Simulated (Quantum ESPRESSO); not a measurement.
AgI (Iodargyrite):

```
CELL_PARAMETERS angstrom
4.59000 0.00000 0.00000
-2.29500 3.97506 0.00000
0.00000 0.00000 7.52000
ATOMIC_POSITIONS crystal
I 0.33333 0.66667 0.50000
I 0.66667 0.33333 0.00000
Ag 0.33333 0.66667 0.13000
Ag 0.66667 0.33333 0.63000
```

Base run:

```yaml
Program: Quantum ESPRESSO 7.5
Functional: PBE
Potentials_or_basis: SSSP 1.3 efficiency PBE
Cutoff: 816 eV
Density_cutoff: 5987 eV
k_mesh: 7 × 7 × 4
Occupations: fermi-dirac, width 0.05 eV
Spin: no spin polarisation
```

Its results: band gap on the k mesh 1.42 eV, direct; pressure 2.0 GPa; largest force 0.088 eV/Å.

Q: The run is repeated on the same cell with these changes: functional from PBE to LDA; potentials or basis from SSSP 1.3 efficiency PBE to GBRV 1.5 LDA; cutoff from 816 eV to 762 eV; density cutoff from 5987 eV to 6095 eV. What comes out?

A: Band gap on the k mesh 1.08 eV, direct; pressure -2.6 GPa; largest force 0.077 eV/Å.

Caveats: spin-orbit coupling is left out, which moves the levels of the heavy elements.

Wall time of the runs with 4 atoms in the input: PBE single point, 1.7 min; LDA band structure, 8.2 min. They ran on 2 MPI ranks of Intel Xeon Platinum 8259CL (Skylake/Cascade Lake). Each time covers all that its run computed. The hosts were shared with other jobs, which can slow a run.
